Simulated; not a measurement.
An input for the program (SrC2):

File input.yaml:

```yaml
crystal:
  lattice:
    - [-2.05715, 2.05715, 3.383]
    - [2.05715, -2.05715, 3.383]
    - [2.05715, 2.05715, -3.383]
  atoms:
    - { symbol: Sr, position: [0.000446, -0.008418, -0.001578] }
    - { symbol: C, position: [0.600067, 0.594616, 0.016434] }
    - { symbol: C, position: [0.426558, 0.423049, 0.018581] }
kpoints:
  mp_grid: { grid: [9, 9, 9] }
scf:
  occupations: { method: fermi_dirac, width: 0.05 }
hamiltonian:
  xc: pbesol
  pseudopotentials: { kind: all_electron, lapw: { basis_error: 0.001 } }
output:
  forces: true
  stress: true
  eigenvalues: true
  populations: true
```

Potentials or basis: all-electron LAPW, scalar-relativistic.

Command:

```sh
$ dft run input.yaml --threads 2 --pin off --max-ram 8192MiB --backend cpu --events-out ev --progress --plain --runs-dir out
```

What does the program do with it?

The run stopped without a result. It printed:

Output:

```text
[... 13 lines left out ...]
Error: memory limit exceeded: the `scf loop` phase needs 12.09 GiB against the run's memory maximum of 8.00 GiB; largest carriers: full-potential basis 10.95 GiB, wavefunctions 0.40 GiB, unmodelled-tail allowance 0.30 GiB, full-potential states 0.18 GiB, full-potential band sums 0.09 GiB; a smaller basis.ecutwfc or, where none is typed, a larger hamiltonian.pseudopotentials.lapw.basis_error lowers the `full-potential` rows, and so do fewer k-points and bands; a spill directory would not be enough: with 365 of 365 wavefunction blocks spilled the largest phase would still need 11.69 GiB
with nothing else changed it takes a maximum of at least 12.09 GiB, with nothing to spare, and 13.30 GiB leaves up to a tenth: --max-ram 13.30GiB where that set the maximum, else more of the term that did, and with no share typed, where 13.30 GiB is over 0.88 of the host's memory or its container's limit, a
```

Cost: a run of the PBEsol single point behind this (3 atoms in its input) lasted 1.2 s of wall time on 2 threads of Intel Xeon Platinum 8175M (Skylake/Cascade Lake). The machine was shared with other jobs. The program was a development build.
